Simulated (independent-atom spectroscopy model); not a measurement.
Simulated ion backscattering from a thin film (Rutherford cross sections with L'Ecuyer screening, mean atomic weights, no energy loss or resonances); ideal resolution, and atoms about as light as the ion give no peak. Conditions: 3 MeV ⁷Li ions, scattering angle 150°.

Q: Which composition gives this spectrum?

```
energy (keV)  relative intensity
        1307                28.4
        2262               100.0
        2406                49.7
```

In this model the signal per atom, relative to the largest, is 0.0952 for the peak at 1307, 0.671 for the peak at 2262, 1.00 for the peak at 2406.

A. Nb₆SnS₈
B. NbSnS₂
C. Nb₃SnS₆
D. Nb₂Sn₃S₄

A: C. Assignments: 1307 S, 2262 Nb, 2406 Sn. Intensity over signal per atom gives S 28.4/0.0952 ≈ 300, Nb 100.0/0.671 ≈ 150, Sn 49.7/1.00 ≈ 50, in the ratio 6 : 3 : 1.
